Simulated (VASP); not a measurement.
B2O3:

```xyz
10
Lattice="3.9170 -2.3125 0.0000 3.9170 2.3125 0.0000 0.0000 0.0000 4.1359" Properties=species:S:1:pos:R:3 pbc="T T T"
B     1.2941    0.7359    2.3477
B     6.5399   -0.7359    0.2797
B     1.2941   -0.7359    0.2797
B     6.5399    0.7359    2.3477
O     3.9170   -1.1813    2.0691
O     3.9170    1.1813    0.0012
O     6.1920   -0.6016    1.7309
O     1.6420    0.6016    3.7989
O     6.1920    0.6016    3.7989
O     1.6420   -0.6016    1.7309
```

The cell is a database's computed one.

Program: VASP 6.6.1. Alike in all runs: task single point; potentials or basis VASP PAW PBE potentials, release 64 (B, O); no spin polarisation; cell as given; cutoff (eV) 520. Hardware: 1 thread of AMD EPYC 9R45 96-Core Processor (Zen 5), on a shared host.

Q: Order these runs on this cell by their wall time, lowest first.
A. level r2SCAN; k mesh 6 × 6 × 6; smearing gaussian 0.02 eV
B. level PBEsol; k mesh 8 × 8 × 8; smearing gaussian 0.02 eV
C. level PBEsol; k mesh 6 × 6 × 6; smearing gaussian 0.5 eV

A: C (75 s), B (150 s), A (400 s).
